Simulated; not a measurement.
# Ag3SI: energy over the lattice constants a and c, part 2 of 3

Aim: map the energy of Ag₃SI (R3, No. 146; 5 atoms in the cell) over two coordinates, and find its wells, ridges and stiffness.

DFT PBEsol, scalar-relativistic, plane waves, PAW.

## (3) Relaxing cell and atoms

input.yaml reads:

```yaml
crystal:
  lattice:
    - [3.4416866939, 1.9870587392, 2.8101254182]
    - [-3.4416866939, 1.9870587392, 2.8101254182]
    - [0.0, -3.9741174784, 2.8101254182]
  atoms:
    - { symbol: Ag, position: [0.53, 0.8895, 0.0175] }
    - { symbol: Ag, position: [0.0175, 0.53, 0.8895] }
    - { symbol: Ag, position: [0.8895, 0.0175, 0.53] }
    - { symbol: S, position: [0.0319, 0.0319, 0.0319] }
    - { symbol: I, position: [0.5, 0.5, 0.5] }
basis:
  ecutwfc: 420
kpoints:
  mp_grid: { grid: [8, 8, 8] }
hamiltonian:
  xc: pbesol
scf:
  occupations: { method: gaussian, width: 0.02 }
output:
  forces: true
  stress: true
  eigenvalues: true
relax:
  adjacent_minimum: "off"
  f_tol: 0.005
  max_steps: 80
  cell: { stress_tol: 0.05 }
```

On the command line:

```console
$ dft run input.yaml --threads 1 --pin off --max-ram 2048MiB --backend cpu --events-out ev --progress --plain --runs-dir out
```

The program printed:

```text
Warning: RAYON_NUM_THREADS=1 ignored (pool sized by the plan → 1); use --threads N
Engine: dft, x86_64-unknown-linux-gnu
Pseudopotentials: kind: paw
Pseudopotential: Ag, paw, valence charge 19, recommended cutoff 420 eV (normal), Ag.paw
Pseudopotential: S, paw, valence charge 6, recommended cutoff 420 eV (normal), S.paw
Pseudopotential: I, paw, valence charge 17, recommended cutoff 420 eV (normal), I.paw
Functional definition: PBEsol
  exchange = pbesol_x
  correlation = pbesol_c
Crystal: 5 atoms, lattice volume = 115.308 Å³
Basis set: ecut = 420 eV, 2301 PW (Γ), exchange–correlation on 72×72×72 points (8 copies of the dense FFT grid, shifted against one another)
Bands: 48, of which v1, the nominal top of the filled ones, is band 40 counted from 1 (39 counted from 0)
Symmetry: 3 space group operations
Space group: R3 (ITA 146), of the structure as read, at distance tolerance 4.9e-5 Å
k-points: 90 of 512 (time reversal used)
Non-local potential: Ag, projectors of the file, l = 0: 3, l = 1: 2, l = 2: 2, l = 3: 1
Non-local potential: S, projectors of the file, l = 0: 2, l = 1: 2, l = 2: 2
Non-local potential: I, projectors of the file, l = 0: 2, l = 1: 2, l = 2: 2, l = 3: 2
PAW form: soft (Blöchl's): semilocal exchange-correlation on the pseudo side does not see the compensation charge
PAW frozen core: Ag, regenerated for the run's functional, and the local potential with it (the file was generated under x = pbe(κ = 0.804, μ = 0.2195149727645171), c = pbe(β = 0.06672455060314922))
PAW frozen core: S, regenerated for the run's functional, and the local potential with it (the file was generated under x = pbe(κ = 0.804, μ = 0.2195149727645171), c = pbe(β = 0.06672455060314922))
PAW frozen core: I, regenerated for the run's functional, and the local potential with it (the file was generated under x = pbe(κ = 0.804, μ = 0.2195149727645171), c = pbe(β = 0.06672455060314922))
PAW one-centre angular grid: Ag, 590 points (default); XC on 64 Gauss nodes
PAW one-centre angular grid: S, 110 points (default); XC on 64 Gauss nodes
PAW one-centre angular grid: I, 590 points (default); XC on 64 Gauss nodes
Initial density: superposition of atomic densities (neutral atoms: chi_scale 0, normalization atom), corrected by the library's trained network
Initial wavefunctions: pseudopotential atomic-orbital guess
Functional: x = pbesol(κ = 0.804, μ = 0.12345679012345678), c = pbesol(β = 0.046)
SCF iter   1: F=—  HF=-30884.244706 eV  |F-HF|=—  |Δ(HF+E_count)|=         —  Δρ=7.54e-3  dr2=7.82e-2  ethr=1.77e-3  ⟨swp⟩=7.9  Hψ=17715  notcnv=0  defer=9
preconditioner: auto → Resta (q_TF=auto, 2.567 Å⁻¹)  ε∞=7.6  [insulator: Δε(μ)=0.518 eV  Ē_g=9.139 eV  σ=0.020 eV  W_gap=1.00  n_scr=26 (ndim 8)  ℏωp=23.5 eV  f_vac=0.040  D(μ)=0.00/eV (n_scr^D=0)  ε∞_Penn≈7.6]
SCF iter   2: F=—  HF=-30884.224912 eV  |F-HF|=—  |Δ(HF+E_count)|=   1.98e-2  Δρ=2.25e-3  dr2=8.46e-3  ethr=9.78e-5  ⟨swp⟩=2.1  Hψ=7077  notcnv=0  defer=220
SCF iter   3: F=—  HF=-30884.223007 eV  |F-HF|=—  |Δ(HF+E_count)|=   1.91e-3  Δρ=8.95e-4  dr2=1.19e-3  ethr=1.06e-5  ⟨swp⟩=2.0  Hψ=6586  notcnv=0  defer=220
SCF iter   4: F=—  HF=-30884.222814 eV  |F-HF|=—  |Δ(HF+E_count)|=   1.93e-4  Δρ=2.52e-4  dr2=1.04e-4  ethr=1.49e-6  ⟨swp⟩=2.1  Hψ=6091  notcnv=0  defer=220
SCF iter   5: F=—  HF=-30884.222836 eV  |F-HF|=—  |Δ(HF+E_count)|=   2.19e-5  Δρ=7.02e-5  dr2=7.26e-6  ethr=1.30e-7  ⟨swp⟩=2.0  Hψ=6082  notcnv=0  defer=220
SCF iter   6: F=—  HF=-30884.222869 eV  |F-HF|=—  |Δ(HF+E_count)|=   3.31e-5  Δρ=1.58e-5  dr2=4.36e-7  ethr=9.07e-9  ⟨swp⟩=2.0  Hψ=6132  notcnv=0  defer=220
SCF iter   7: F=-30884.222869 eV  HF=-30884.222869 eV  |F-HF|=2.48e-9  |Δ(HF+E_count)|=   2.62e-7  Δρ=5.27e-6  dr2=3.99e-8  ethr=1.25e-10  ⟨swp⟩=10.9  Hψ=18694  notcnv=0
SCF 1 converged in 7 iterations: F = -30884.222869 eV  dr2 = 3.99e-8
relax step   1: F+E_penalty+E_count = -30884.22286927 eV  Δ(F+E_penalty+E_count) = +0.000e0 eV  max|allowed force component| = 2.525e-1 eV/Å  Δτ_max = 0.0000 Å  P = -1.552 GPa  Ω = 115.308 Å³  (7 SCF iters, dr2 threshold 1.00e-7 eV, accepted)
Crystal: 5 atoms, lattice volume = 110.645 Å³
Basis set: ecut = 420 eV, 2109 PW (Γ), exchange–correlation on 72×72×72 points (8 copies of the dense FFT grid, shifted against one another)
Initial density: handed on by an earlier stage of this run
Initial wavefunctions: those handed on with the density
iter 1 solved again at ethr=4.43e-5 eV; its pass at ethr=3.10e-3 eV (dr2=3.54e-2 eV) is discarded
SCF iter   1: F=—  HF=-30884.279207 eV  |F-HF|=—  |Δ(HF+E_count)|=         —  Δρ=4.96e-3  dr2=3.63e-2  ethr=4.43e-5  ⟨swp⟩=3.2  Hψ=20654  notcnv=0
preconditioner: auto → Resta (q_TF=auto, 2.585 Å⁻¹)  ε∞=7.5  [insulator: Δε(μ)=0.548 eV  Ē_g=9.398 eV  σ=0.020 eV  W_gap=1.00  n_scr=26 (ndim 8)  ℏωp=23.9 eV  f_vac=0.029  D(μ)=0.00/eV (n_scr^D=0)  ε∞_Penn≈7.5]
SCF iter   2: F=—  HF=-30884.269964 eV  |F-HF|=—  |Δ(HF+E_count)|=   9.24e-3  Δρ=2.11e-3  dr2=7.58e-3  ethr=4.43e-5  ⟨swp⟩=3.0  Hψ=7840  notcnv=0
SCF iter   3: F=—  HF=-30884.267954 eV  |F-HF|=—  |Δ(HF+E_count)|=   2.01e-3  Δρ=6.16e-4  dr2=4.26e-4  ethr=9.47e-6  ⟨swp⟩=2.2  Hψ=7581  notcnv=0
SCF iter   4: F=—  HF=-30884.267903 eV  |F-HF|=—  |Δ(HF+E_count)|=   5.08e-5  Δρ=2.38e-4  dr2=6.85e-5  ethr=5.33e-7  ⟨swp⟩=2.0  Hψ=6659  notcnv=0
SCF iter   5: F=—  HF=-30884.267894 eV  |F-HF|=—  |Δ(HF+E_count)|=   9.26e-6  Δρ=6.87e-5  dr2=6.32e-6  ethr=8.56e-8  ⟨swp⟩=2.0  Hψ=5905  notcnv=0
SCF iter   6: F=—  HF=-30884.267895 eV  |F-HF|=—  |Δ(HF+E_count)|=   9.20e-7  Δρ=2.52e-5  dr2=7.31e-7  ethr=7.90e-9  ⟨swp⟩=2.0  Hψ=6812  notcnv=0
SCF iter   7: F=-30884.267895 eV  HF=-30884.267895 eV  |F-HF|=1.20e-8  |Δ(HF+E_count)|=   1.14e-7  Δρ=4.42e-6  dr2=2.80e-8  ethr=6.25e-10  ⟨swp⟩=5.9  Hψ=15845  notcnv=0
SCF 2 converged in 7 iterations: F = -30884.267895 eV  dr2 = 2.80e-8
relax step   2: F+E_penalty+E_count = -30884.26789497 eV  Δ(F+E_penalty+E_count) = -4.503e-2 eV  max|allowed force component| = 1.996e-1 eV/Å  Δτ_max = 0.0705 Å  P = +0.339 GPa  Ω = 110.645 Å³  energy of the carried Pulay correction = +9.127e-4 eV  (7 SCF iters, dr2 threshold 5.00e-7 eV, accepted)
Crystal: 5 atoms, lattice volume = 110.328 Å³
iter 1 solved again at ethr=4.39e-6 eV; its pass at ethr=3.10e-3 eV (dr2=3.51e-3 eV) is discarded
SCF iter   1: F=—  HF=-30884.275058 eV  |F-HF|=—  |Δ(HF+E_count)|=         —  Δρ=1.71e-3  dr2=3.79e-3  ethr=4.39e-6  ⟨swp⟩=3.6  Hψ=20477  notcnv=0
preconditioner: auto → Resta (q_TF=auto, 2.586 Å⁻¹)  ε∞=7.5  [insulator: Δε(μ)=0.551 eV  Ē_g=9.419 eV  σ=0.020 eV  W_gap=1.00  n_scr=26 (ndim 8)  ℏωp=24.0 eV  f_vac=0.031  D(μ)=0.00/eV (n_scr^D=0)  ε∞_Penn≈7.5]
SCF iter   2: F=—  HF=-30884.274144 eV  |F-HF|=—  |Δ(HF+E_count)|=   9.14e-4  Δρ=7.83e-4  dr2=8.34e-4  ethr=4.39e-6  ⟨swp⟩=2.0  Hψ=7174  notcnv=0
SCF iter   3: F=—  HF=-30884.273935 eV  |F-HF|=—  |Δ(HF+E_count)|=   2.10e-4  Δρ=1.82e-4  dr2=3.63e-5  ethr=1.04e-6  ⟨swp⟩=2.0  Hψ=6854  notcnv=0
SCF iter   4: F=—  HF=-30884.273917 eV  |F-HF|=—  |Δ(HF+E_count)|=   1.76e-5  Δρ=4.40e-5  dr2=2.56e-6  ethr=4.54e-8  ⟨swp⟩=2.0  Hψ=6640  notcnv=0
SCF iter   5: F=—  HF=-30884.273917 eV  |F-HF|=—  |Δ(HF+E_count)|=   8.34e-8  Δρ=2.50e-5  dr2=5.74e-7  ethr=6.25e-10  ⟨swp⟩=7.0  Hψ=18013  notcnv=0
SCF iter   6: F=-30884.273917 eV  HF=-30884.273917 eV  |F-HF|=3.76e-8  |Δ(HF+E_count)|=   1.53e-8  Δρ=9.79e-6  dr2=9.95e-8  ethr=6.25e-10  ⟨swp⟩=4.3  Hψ=14276  notcnv=0
SCF 3 converged in 6 iterations: F = -30884.273917 eV  dr2 = 9.95e-8
relax step   3: F+E_penalty+E_count = -30884.27391681 eV  Δ(F+E_penalty+E_count) = -6.022e-3 eV  max|allowed force component| = 7.628e-2 eV/Å  Δτ_max = 0.0319 Å  P = +0.276 GPa  Ω = 110.328 Å³  energy of the carried Pulay correction = +9.761e-4 eV  (6 SCF iters, dr2 threshold 5.00e-7 eV, accepted)
Crystal: 5 atoms, lattice volume = 110.719 Å³
iter 1 solved again at ethr=5.81e-7 eV; its pass at ethr=3.10e-3 eV (dr2=4.65e-4 eV) is discarded
SCF iter   1: F=—  HF=-30884.275995 eV  |F-HF|=—  |Δ(HF+E_count)|=         —  Δρ=8.10e-4  dr2=4.95e-4  ethr=5.81e-7  ⟨swp⟩=3.1  Hψ=20764  notcnv=0
preconditioner: auto → Resta (q_TF=auto, 2.584 Å⁻¹)  ε∞=7.5  [insulator: Δε(μ)=0.534 eV  Ē_g=9.406 eV  σ=0.020 eV  W_gap=1.00  n_scr=26 (ndim 8)  ℏωp=23.9 eV  f_vac=0.034  D(μ)=0.00/eV (n_scr^D=0)  ε∞_Penn≈7.5]
SCF iter   2: F=—  HF=-30884.275879 eV  |F-HF|=—  |Δ(HF+E_count)|=   1.15e-4  Δρ=4.01e-4  dr2=1.09e-4  ethr=5.81e-7  ⟨swp⟩=2.0  Hψ=6656  notcnv=0
SCF iter   3: F=—  HF=-30884.275837 eV  |F-HF|=—  |Δ(HF+E_count)|=   4.21e-5  Δρ=9.25e-5  dr2=8.58e-6  ethr=1.36e-7  ⟨swp⟩=2.0  Hψ=6833  notcnv=0
SCF iter   4: F=—  HF=-30884.275837 eV  |F-HF|=—  |Δ(HF+E_count)|=   6.02e-7  Δρ=3.45e-5  dr2=1.13e-6  ethr=1.07e-8  ⟨swp⟩=2.0  Hψ=6335  notcnv=0
SCF iter   5: F=-30884.275837 eV  HF=-30884.275837 eV  |F-HF|=6.51e-9  |Δ(HF+E_count)|=   1.09e-7  Δρ=9.65e-6  dr2=1.23e-7  ethr=4.55e-10  ⟨swp⟩=6.0  Hψ=16969  notcnv=0
SCF 4 converged in 5 iterations: F = -30884.275837 eV  dr2 = 1.23e-7
relax step   4: F+E_penalty+E_count = -30884.27583663 eV  Δ(F+E_penalty+E_count) = -1.920e-3 eV  max|allowed force component| = 1.512e-2 eV/Å  Δτ_max = 0.0187 Å  P = +0.011 GPa  Ω = 110.719 Å³  energy of the carried Pulay correction = +8.979e-4 eV  (5 SCF iters, dr2 threshold 3.64e-7 eV, accepted)
Crystal: 5 atoms, lattice volume = 110.765 Å³
iter 1 solved again at ethr=1.54e-7 eV; its pass at ethr=3.10e-3 eV (dr2=1.23e-4 eV) is discarded
SCF iter   1: F=—  HF=-30884.275991 eV  |F-HF|=—  |Δ(HF+E_count)|=         —  Δρ=3.16e-4  dr2=1.25e-4  ethr=1.54e-7  ⟨swp⟩=3.0  Hψ=17573  notcnv=0
preconditioner: auto → Resta (q_TF=auto, 2.584 Å⁻¹)  ε∞=7.5  [insulator: Δε(μ)=0.534 eV  Ē_g=9.402 eV  σ=0.020 eV  W_gap=1.00  n_scr=26 (ndim 8)  ℏωp=23.9 eV  f_vac=0.034  D(μ)=0.00/eV (n_scr^D=0)  ε∞_Penn≈7.5]
SCF iter   2: F=—  HF=-30884.275955 eV  |F-HF|=—  |Δ(HF+E_count)|=   3.65e-5  Δρ=1.25e-4  dr2=2.10e-5  ethr=1.54e-7  ⟨swp⟩=2.0  Hψ=6550  notcnv=0
SCF iter   3: F=—  HF=-30884.275940 eV  |F-HF|=—  |Δ(HF+E_count)|=   1.47e-5  Δρ=3.59e-5  dr2=9.16e-7  ethr=2.62e-8  ⟨swp⟩=2.0  Hψ=6835  notcnv=0
SCF iter   4: F=—  HF=-30884.275936 eV  |F-HF|=—  |Δ(HF+E_count)|=   3.59e-6  Δρ=1.15e-5  dr2=1.16e-7  ethr=1.14e-9  ⟨swp⟩=2.0  Hψ=6840  notcnv=0
SCF iter   5: F=—  HF=-30884.275936 eV  |F-HF|=—  |Δ(HF+E_count)|=   2.24e-8  Δρ=3.72e-6  dr2=1.70e-8  ethr=1.45e-10  ⟨swp⟩=2.2  Hψ=7586  notcnv=0
SCF iter   6: F=-30884.275936 eV  HF=-30884.275936 eV  |F-HF|=6.91e-11  |Δ(HF+E_count)|=  2.91e-10  Δρ=1.46e-6  dr2=2.49e-9  ethr=1.79e-11  ⟨swp⟩=4.9  Hψ=15305  notcnv=0
SCF 5 converged in 6 iterations: F = -30884.275936 eV  dr2 = 2.49e-9
relax step   5: F+E_penalty+E_count = -30884.27593639 eV  Δ(F+E_penalty+E_count) = -9.976e-5 eV  max|allowed force component| = 8.505e-3 eV/Å  Δτ_max = 0.0061 Å  P = -0.006 GPa  Ω = 110.765 Å³  energy of the carried Pulay correction = +8.887e-4 eV  (6 SCF iters, dr2 threshold 1.43e-8 eV, accepted)
Crystal: 5 atoms, lattice volume = 110.747 Å³
iter 1 solved again at ethr=2.02e-8 eV; its pass at ethr=3.10e-3 eV (dr2=1.62e-5 eV) is discarded
SCF iter   1: F=—  HF=-30884.275973 eV  |F-HF|=—  |Δ(HF+E_count)|=         —  Δρ=1.44e-4  dr2=1.67e-5  ethr=2.02e-8  ⟨swp⟩=3.0  Hψ=18205  notcnv=0
SCF iter   2: F=—  HF=-30884.275960 eV  |F-HF|=—  |Δ(HF+E_count)|=   1.28e-5  Δρ=6.93e-5  dr2=3.40e-6  ethr=2.02e-8  ⟨swp⟩=2.0  Hψ=6264  notcnv=0
SCF iter   3: F=—  HF=-30884.275963 eV  |F-HF|=—  |Δ(HF+E_count)|=   2.61e-6  Δρ=1.57e-5  dr2=1.69e-7  ethr=4.25e-9  ⟨swp⟩=2.0  Hψ=6836  notcnv=0
SCF iter   4: F=—  HF=-30884.275963 eV  |F-HF|=—  |Δ(HF+E_count)|=   1.01e-8  Δρ=4.33e-6  dr2=1.97e-8  ethr=2.11e-10  ⟨swp⟩=2.0  Hψ=6654  notcnv=0
SCF iter   5: F=-30884.275963 eV  HF=-30884.275963 eV  |F-HF|=7.06e-10  |Δ(HF+E_count)|=   2.80e-9  Δρ=1.67e-6  dr2=2.83e-9  ethr=5.65e-12  ⟨swp⟩=5.0  Hψ=15471  notcnv=0
SCF 6 converged in 5 iterations: F = -30884.275963 eV  dr2 = 2.83e-9
relax step   6: F+E_penalty+E_count = -30884.27596302 eV  Δ(F+E_penalty+E_count) = -2.664e-5 eV  max|allowed force component| = 3.672e-3 eV/Å  Δτ_max = 0.0029 Å  P = -0.005 GPa  Ω = 110.747 Å³  energy of the carried Pulay correction = +8.922e-4 eV  (5 SCF iters, dr2 threshold 4.52e-9 eV, accepted)
Initial wavefunctions: pseudopotential atomic-orbital guess (no wavefunctions were taken with the density)
iter 1 solved again at ethr=1.30e-7 eV; its pass at ethr=3.10e-3 eV (dr2=1.04e-4 eV) is discarded
SCF iter   1: F=—  HF=-30884.274992 eV  |F-HF|=—  |Δ(HF+E_count)|=         —  Δρ=7.37e-5  dr2=1.02e-6  ethr=1.30e-7  ⟨swp⟩=3.3  Hψ=27972  notcnv=0
preconditioner: auto → Resta (q_TF=auto, 2.584 Å⁻¹)  ε∞=7.5  [insulator: Δε(μ)=0.535 eV  Ē_g=9.402 eV  σ=0.020 eV  W_gap=1.00  n_scr=26 (ndim 8)  ℏωp=23.9 eV  f_vac=0.034  D(μ)=0.00/eV (n_scr^D=0)  ε∞_Penn≈7.5]
SCF iter   2: F=—  HF=-30884.274988 eV  |F-HF|=—  |Δ(HF+E_count)|=   3.38e-6  Δρ=3.53e-5  dr2=2.74e-7  ethr=1.28e-9  ⟨swp⟩=2.0  Hψ=7920  notcnv=0
SCF iter   3: F=—  HF=-30884.274988 eV  |F-HF|=—  |Δ(HF+E_count)|=   1.72e-7  Δρ=1.17e-5  dr2=2.61e-8  ethr=3.43e-10  ⟨swp⟩=2.0  Hψ=7920  notcnv=0
SCF iter   4: F=—  HF=-30884.274988 eV  |F-HF|=—  |Δ(HF+E_count)|=   2.11e-8  Δρ=7.85e-7  dr2=3.80e-10  ethr=3.26e-11  ⟨swp⟩=2.8  Hψ=8852  notcnv=0
SCF iter   5: F=—  HF=-30884.274988 eV  |F-HF|=—  |Δ(HF+E_count)|=  2.47e-10  Δρ=2.47e-7  dr2=7.22e-11  ethr=1.00e-12  ⟨swp⟩=5.2  Hψ=15795  notcnv=0
SCF iter   6: F=-30884.274988 eV  HF=-30884.274988 eV  |F-HF|=3.64e-12  |Δ(HF+E_count)|=  1.09e-11  Δρ=6.89e-8  dr2=9.81e-12  ethr=1.00e-12  ⟨swp⟩=4.0  Hψ=13915  notcnv=0
SCF 7 converged in 6 iterations: F = -30884.274988 eV  dr2 = 9.81e-12
relax step   7: F+E_penalty+E_count = -30884.27498835 eV  Δ(F+E_penalty+E_count) = +9.747e-4 eV  max|allowed force component| = 3.637e-3 eV/Å  Δτ_max = 0.0000 Å  P = -0.000 GPa  Ω = 110.747 Å³  stress off target by 1.07e-2 GPa  SCF on the basis re-selected at this cell (its energy is not comparable with the rows above)  (6 SCF iters)
basis re-selected at this cell: Δ(F+E_penalty+E_count) = +9.747e-4 eV, ΔP = +0.005 GPa vs the last step (what re-selecting the basis moved, of the pressure what is left beyond the Pulay correction that the steps carried, after the strain that the cell walked since its last selection, with what the two solves' SCF thresholds leave and, on support functions, any second-order correction that the steps lacked; it is no measure of the basis error at this ecutwfc). This SCF's stress stands 1.07e-2 GPa from its target on what of the cell is left free (relax.cell.stress_tol is 5.00e-2 GPa) and its largest allowed force component is 3.64e-3 eV/Å (relax.f_tol is 5.00e-3 eV/Å): within both
SCF converged after 6 iterations
Free energy (F): -30884.274988 eV
Harris-Foulkes:  -30884.274988 eV  (|F-HF|=3.64e-12)
Internal energy: -30884.274988 eV  (E = F + TS)
E sigma→0 (E₀):  -30884.274988 eV
Fermi energy:    11.126414 eV
--- Per-component energies (eV) ---
  E_band       = -1289.621046
  E_kinetic    = 1879.613339
  E_local      = -10486.837567  (includes V_loc(G=0)·N_el)
  E_nonlocal   = 192.442941
  E_hartree    = 4851.208968
  E_xc         = -771.871563
  E_vxc        = -915.632765  (∫ρ·V_xc dr)
  E_paw        = -16828.554582  (= ΣΔE_a)
  E_vpaw       = -1661.626054  (= ΣTr[D̂ρ^β])
  E_aug_tail   = 0.000892  (compensation charges beyond the density's cutoff)
  E_ewald      = -9721.719726
  E_core_change = 1.442309  (= ΣΔE_core)
  E_smearing   = -0.000000  (= −TS)
  E_closure    = -0.000000  (closes the sum)
  Σ components = -30884.274988   (vs F -30884.274988, Δ=0.00e0)
--- Forces (eV/Å), atoms counted from 1 ---
  atom   1  Ag     0.00252882     0.00125543     0.00067641
  atom   2  Ag    -0.00235165     0.00156231     0.00067641
  atom   3  Ag    -0.00017717    -0.00281774     0.00067641
  atom   4  S     -0.00000000    -0.00000000    -0.00363722
  atom   5  I      0.00000000    -0.00000000     0.00160794
  max |Σ_I F_I| component: 6.74e-8 eV/Å
--- Stress (GPa, compression-positive) ---
        0.004752       0.000000      -0.000000
       -0.000000       0.004752      -0.000000
        0.000000      -0.000000      -0.010655
  P = ⅓ Tr σ = -0.0004 GPa (-0.004 kbar)
--- Band table (eV; the first three rows and the last of 90) ---
  k-point 0: bands = ["-79.9758", "-79.9698", "-79.9698", "-43.5521", "-43.5288", "-43.5288", "-43.4955", "-43.4955", "-43.4860", "-43.4804", "-43.4804", "-43.4719", "-33.9796", "-33.9796", "-33.9764", "-33.9761", "-33.9761", "-2.3387", "-1.5390", "6.0447", "6.0627", "6.0627", "6.5527", "6.6009", "6.6009", "6.9514", "7.0582", "7.0582", "7.4902", "7.4902", "7.5821", "7.9527", "7.9527", "8.1243", "8.4793", "8.4793", "8.6385", "10.4067", "10.5340", "10.5340", "11.3930", "13.1843", "13.1843", "17.5743", "18.1449", "18.1449", "18.7218", "18.7218"]
  k-point 1: bands = ["-79.9757", "-79.9701", "-79.9695", "-43.5525", "-43.5306", "-43.5259", "-43.4979", "-43.4939", "-43.4866", "-43.4803", "-43.4799", "-43.4718", "-33.9797", "-33.9797", "-33.9764", "-33.9761", "-33.9761", "-2.2958", "-1.5502", "5.8311", "6.0218", "6.2328", "6.4882", "6.5378", "6.6486", "6.9065", "6.9772", "7.0992", "7.3879", "7.5273", "7.6401", "7.9252", "7.9951", "8.0807", "8.4274", "8.5796", "8.7612", "10.1411", "10.4332", "10.5655", "11.8231", "13.2197", "13.5709", "17.1623", "17.6462", "18.1044", "18.3216", "18.8824"]
  k-point 2: bands = ["-79.9755", "-79.9706", "-79.9694", "-43.5533", "-43.5316", "-43.5225", "-43.5010", "-43.4929", "-43.4879", "-43.4799", "-43.4790", "-43.4715", "-33.9797", "-33.9797", "-33.9764", "-33.9761", "-33.9761", "-2.1778", "-1.5908", "5.6056", "5.9380", "6.2478", "6.3088", "6.4435", "6.6299", "6.8489", "7.0167", "7.1808", "7.2921", "7.5734", "7.6798", "7.9047", "8.0111", "8.0929", "8.4017", "8.6335", "9.0442", "9.8137", "10.2487", "10.5364", "12.6457", "13.4408", "14.3491", "16.2854", "17.2042", "17.5013", "18.2326", "18.4806"]
  k-point 89: bands = ["-79.9731", "-79.9711", "-79.9711", "-43.5606", "-43.5170", "-43.5155", "-43.5155", "-43.4954", "-43.4954", "-43.4743", "-43.4743", "-43.4720", "-33.9797", "-33.9797", "-33.9765", "-33.9760", "-33.9760", "-1.6743", "-1.5145", "5.2406", "5.3925", "5.3925", "6.6200", "6.6200", "6.7676", "7.1518", "7.1518", "7.2596", "7.5177", "7.5177", "7.6634", "7.7112", "7.7112", "7.8564", "8.0728", "8.0728", "8.2971", "9.3136", "9.4058", "9.4058", "14.7853", "15.4867", "15.4867", "17.7103", "17.7216", "17.7216", "18.5381", "21.0349"]
--- Relaxed structure (6 steps of the walk, 6 accepted, 1 SCFs on fresh bases) ---
  F+E_penalty+E_count = -30884.27498835 eV   max|allowed force component| = 3.637e-3 eV/Å   (the final SCF, on the basis selected at the relaxed cell)
  cell:  # Å, volume = 110.7473 Å³
    - [3.4030476105753915, 1.964750454030815, 2.760619235833991]
    - [-3.4030476105753915, 1.964750454030815, 2.760619235833991]
    - [5.7818857949212055e-19, -3.92950090806163, 2.760619235833991]
  atoms:
    - { symbol: Ag, position: [0.53848964134845, 0.8742060627030318, 0.019557586070196586] }
    - { symbol: Ag, position: [0.019557586070196475, 0.5384896413484499, 0.8742060627030317] }
    - { symbol: Ag, position: [0.8742060627030316, 0.01955758607019653, 0.5384896413484499] }
    - { symbol: S, position: [0.04564924010883551, 0.04564924010883551, 0.04564924010883551] }
    - { symbol: I, position: [0.49099746976948616, 0.49099746976948616, 0.49099746976948616] }
```

It took 90 s on 1 thread of AMD EPYC 9R45 (Zen 5), shared host; peak memory 0.69 GiB.

The steps of the relaxation:

```
step  energy from step 1 (eV/cell)  largest force component (eV/Å)  pressure (GPa)  volume (Å³)
   1                        0.0000                          0.2525           -1.55       115.31
   2                       -0.0450                          0.1996            0.34       110.64
   3                       -0.0510                          0.0763            0.28       110.33
   4                       -0.0530                          0.0151            0.01       110.72
   5                       -0.0531                          0.0085           -0.01       110.76
   6                       -0.0531                          0.0037           -0.01       110.75
   7                       -0.0521                          0.0036            0.00       110.75
```

Step 1 is the start. Step 7 repeats the geometry before it on a plane-wave basis chosen anew for that cell, so its energy need not be comparable with the rows above.

Lengths and angles in the start's conventional setting:

|  | before | after | change |
| --- | --- | --- | --- |
| a (Å) | 6.883 | 6.806 | -1.1 % |
| b (Å) | 6.883 | 6.806 | -1.1 % |
| c (Å) | 8.430 | 8.282 | -1.8 % |
| volume (Å³/atom) | 23.06 | 22.15 | -4.0 % |
| shortest distance (Å) | 2.522 | 2.513 | -0.4 % |
| space group (0.01 Å) | R3 | R3 | same |

The run keeps the 3 symmetry operations of the start, so it could not have lowered the symmetry.

(Continued in part 3 of 3.)
